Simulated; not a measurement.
**Charge transition levels of the Sb on the P site in AlP, term by term**

Method: DFT PBE, scalar-relativistic, plane waves, PAW. Run with 420 eV cutoff, 2×2×2 k-mesh, shifted by half a step, Gaussian smearing of 0.01 eV, collinear spin in charge +1, -1 alone.

Host crystal, relaxed:

```
CELL_PARAMETERS angstrom
0.00000 2.75367 2.75367
2.75367 0.00000 2.75367
2.75367 2.75367 0.00000
ATOMIC_POSITIONS crystal
Al 0.00000 0.00000 0.00000
P 0.75000 0.75000 0.75000
```

The Sb on the P site was set at (0.750, 0.750, 0.750) of the host cell, in a supercell of 32 sites (668 Å³), relaxed at fixed cell in each charge q. The host's Kohn–Sham gap is 1.63 eV and its static dielectric constant 10.4 (mean). For each charge: the supercell's free energy over the neutral one with q electrons exchanged at the valence band top, F(q) − F(0) + qE_v; the image-charge term; and the term that aligns the potential far from the defect with the host's.

Spin-orbit coupling is left out, which matters for the bands and energies of heavy elements.

```tsv
q	F(q) − F(0) + qE_v (eV)	image charge (eV)	alignment (eV)
+1	-0.222	0.229	0.213
0	0.000	0.000	0.000
-1	2.191	0.229	-0.354
```

Add the terms and find the levels between neighbouring charges, ε(q/q′) = [A(q′) − A(q)]/(q − q′), with and without the two corrections.

A(q): 0.220 eV for +1, 0.000 eV for 0, 2.066 eV for -1.
| level | corrected (eV over E_v) | uncorrected (eV) |
| --- | --- | --- |
| (+1/0) | -0.22 | 0.22 |
| (0/-1) | 2.07 | 2.19 |

As a check, a point charge in a simple cubic cell of this volume has q²αe²/(2εL) = 0.225 q² eV (e² = 14.40 eV Å, α = 2.837, L = 8.74 Å); the shape of the real cell can change it somewhat. The term grows as q², so it pushes donor levels down and acceptor levels up. The program doubts the alignment for q = +1, -1, so levels beside it are uncertain by about that term.

Which of these charges is lowest with the Fermi level at the valence band top, at mid-gap and at the conduction band bottom?

The line A(q) + qE_F that lies lowest gives the charge: 0 at E_F = 0.00 eV, 0 at E_F = 0.82 eV, 0 at E_F = 1.63 eV. (+1/0) and (0/-1) fall outside this Kohn–Sham gap, so the change of charge isn't reached within it; the real gap is usually wider and may hold a localised level, while a level that comes from a carrier in the host's bands only marks the band edge and moves with it. In charge +1, -1 the cell has partly filled levels, from a carrier spread over the host's bands, a defect level that the small cell broadens into a band, or a degenerate defect level that the symmetric start can't split, so the levels beside it are doubtful. In charge +1 the extra carrier may sit in the host's bands, sampled away from their edge; a term of -0.22 eV would put the level beside it at that edge (it also undoes corrections that don't apply to a spread carrier) and isn't included above. In charge -1 the extra carrier may sit in the host's bands, sampled away from their edge; a term of -0.43 eV would put the level beside it at that edge (it also undoes corrections that don't apply to a spread carrier) and isn't included above. Charges beyond those computed could lie lower near the band edges.

The neutral defect forms at 1.47 eV with atoms taken from and returned to the elements. What are the formation energies at those three Fermi levels, and what share of sites would hold the defect at 1200 K with E_F at mid-gap, if the host still stood at that temperature?

E_f = E_f(0) + A(q) + qE_F = 1.47, 1.47, 1.47 eV. In the dilute limit the share is exp(−E_f/k_BT) = exp(−1.473/0.1034) = 6.5×10⁻⁷, leaving out degeneracy and vibrational entropy. Both elements stand at their elemental potentials, a limit that the host or competing compounds often put out of reach. The small cell and the narrow Kohn–Sham gap leave errors of tenths of an eV or more, which change the share by orders of magnitude.

Run times: 7 of the runs behind this took 1.9 to 44 s of wall time each (median 18 s), on 1 to 4 threads of Arm Neoverse V1 (where recorded). Of these: PBE single point, 3.9 s on 4 threads; PBE relaxation (3 runs), 27 to 44 s each on 4 threads. Launch command of the longest: `dft run input.yaml --threads 4 --pin off --max-ram 6144MiB --backend cpu --events-out ev --progress --plain --runs-dir out`. The times give a sense of scale, and aren't a controlled comparison. Some machines were shared, and the program was a development build.
